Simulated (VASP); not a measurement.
Runs of VASP 6.6.1 on Mg3Sb2. Symmetry: P-3m1, No. 164, trigonal system. The conventional cell has a = 4.582 Å, b = 4.582 Å, c = 7.244 Å, α = 90.00°, β = 90.00°, γ = 120.00°. Sb (site symmetry 3m) is surrounded by 7 Mg at 2.82 to 3.15 Å. Mg (site symmetry -3m) is surrounded by 6 Sb at 3.15 Å. Mg (site symmetry 3m) has 4 Sb at 2.82 to 2.86 Å as nearest neighbours. 

| task | potentials or basis | cell | cutoff (eV) | smearing | gap on the mesh (eV) | pressure (GPa) | relaxed volume (Å³/atom) | largest force (eV/Å) |
| --- | --- | --- | --- | --- | --- | --- | --- | --- |
| relaxation of cell and atoms | VASP PAW PBE potentials, release 64 (Sb, Mg) | relaxed | 580 | fermi-dirac 0.05 eV | 0.20 | 0.0 | 26.61 | 0.01 |
| band structure | VASP PAW PBE potentials, release 64 (Sb, Mg) | as given | 500 | fermi-dirac 0.05 eV | 0.34 | - | - | - |
| band structure | VASP PAW PBE potentials, release 64 (Sb, Mg_pv) | as given | 520 | fermi-dirac 0.05 eV | 0.35 | - | - | - |
| relaxation of cell and atoms | VASP PAW PBE potentials, release 64 (Sb, Mg_pv) | relaxed | 600 | fermi-dirac 0.05 eV | 0.20 | 0.0 | (a) | 0.01 |
| single point | VASP PAW PBE potentials, release 64 (Sb, Mg) | as given | 520 | gaussian 0.015 eV | 0.34 | 1.0 | - | (b) |

Alike in all rows: level PBE; no spin polarisation; k mesh 7 × 7 × 4.

**Question.** Estimate the missing entries.

**Answer.** (a) 26.49; (b) 0.50.

Caveats: spin-orbit coupling is left out, which moves the levels of the heavy elements; an odd mesh through Γ misses points on the zone boundary, where band edges often lie (some runs).

A k mesh can miss the band edges, and the runs leave out spin-orbit coupling on Sb.

The runs don't all hold the same shells in valence.

Wall-clock times with 5 atoms in the input: PBE single point, 38 s; PBE band structure (2 runs), 2 to 2.4 min each; PBE cell relaxation (2 runs), 1.9 to 3.8 min each. They ran on one MPI rank of Intel Xeon Platinum 8488C (Sapphire Rapids). Launch command: `mpirun -np 1 vasp_std > vasp.out`. This isn't a like-for-like benchmark. The hosts were shared with other jobs, which can slow a run.
